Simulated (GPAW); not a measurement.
**HoN: single point with PBE**

Crystal: HoN.

```
CELL_PARAMETERS angstrom
0.00000 2.43500 2.43500
2.43500 0.00000 2.43500
2.43500 2.43500 0.00000
ATOMIC_POSITIONS crystal
Ho 0.00000 0.00000 0.00000
N 0.50000 0.50000 0.50000
```

```json
{"Program": "GPAW 26.7.0", "Task": "single point", "Functional": "PBE", "Potentials or basis": "GPAW PAW data sets (gpaw-data 1.2.1)", "Cutoff": "800 eV", "Basis": "pw", "k mesh": "9 × 9 × 9", "Occupations": "gaussian, width 0.1 eV", "Spin": "collinear spin, ferromagnetic start", "Starting moments": "[4.0, 0.0] μB", "Maxiter": "150"}
```

| Property | Result |
| --- | --- |
| Pressure | -0.7 GPa |
| Band gap on the k mesh | none (metal or under the smearing width) |
| Net moment | 3.99 μB per cell |
| Site moments | Ho +3.81; N +0.06 μB |

Levels at points of the mesh, in eV from the Fermi level:
Spin up:
```tsv
k point	band 13	band 14	band 15	band 16	band 17	band 18
(0.00, 0.00, 0.00)	0.02	0.02	0.02	3.27	3.27	3.27
```
Spin down:
| k point | band 9 | band 10 | band 11 | band 12 | band 13 | band 14 |
| --- | --- | --- | --- | --- | --- | --- |
| (0.00, 0.00, 0.00) | -0.27 | 0.09 | 0.09 | 0.09 | 1.25 | 1.25 |

Wall time 82 s on 1 thread of Arm Neoverse V2, on a shared host, peak memory 0.23 GiB.

Caveat: one-centre terms of the f shell are cut off; the magnetic or orbital state may not be the lowest; spin-orbit coupling is left out, which moves the levels of the heavy elements; without U or exact exchange the f levels are misplaced, which can close gaps and shift moments and volumes. With open d or f shells a metallic result of PBE can be an artefact of self-interaction; +U or a hybrid may open a gap.
